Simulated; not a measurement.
## CaCo₂As₂ (I4/mmm): electronic heat capacity from the density of states

All numbers below come from DFT PBE, scalar-relativistic, plane waves, PAW.

Plane waves to 420 eV, a k mesh through Γ of 12×12×12 on the computed 5-atom cell and Gaussian smearing (0.10 eV); collinear spin from starting moments 0 0.73 0.73 0 0 μB.

Relaxed cell: I4/mmm, a = 4.015 Å, b = 4.015 Å, c = 10.257 Å, α = 90.00°, β = 90.00°, γ = 90.00°, 5 atoms in the primitive cell. Whether it is the stable form of this composition wasn't checked.

The density of states at the Fermi level is 2.754 states/eV in the cell of 5 atoms (1 formula unit; both spins, tetrahedra on a 18×18×18 mesh). The run ends with a moment of 1.34 μB a cell (largest on a site 0.66 μB), and the figure is for this state; a paramagnetic sample can have a quite different one. Another magnetic order, if the compound takes it, can change N(E_F) and the shape of the cell a good deal, and may open a gap, where γ is close to zero.

Problem. What Sommerfeld coefficient does this give?

Solution. Per formula unit N(E_F) = 2.754 states/eV. γ = (π²/3) k_B² N(E_F) N_A = 2.357 mJ/(mol K²) per state/eV, so γ = 6.5 mJ/(mol K²), a mole of formula units. This is the bare band result: a measured γ of the same phase and magnetic order is as a rule larger by a factor 1 + λ from phonons and spin fluctuations. N(E_F) at one energy is sensitive to the mesh where the density of states has sharp peaks.

Only this magnetic start was tried.

A run of the calculation behind this (5 atoms in its input, 3 SCF iterations) needed 3.1 min of wall time on 2 threads of Arm Neoverse V1, with a peak memory of 1.7 GiB. The command was `dft run input.yaml --threads 2 --pin off --max-ram 5120MiB --backend cpu --events-out ev --progress --plain --runs-dir out`. The host was shared, so the time is rough. The program was a development build.
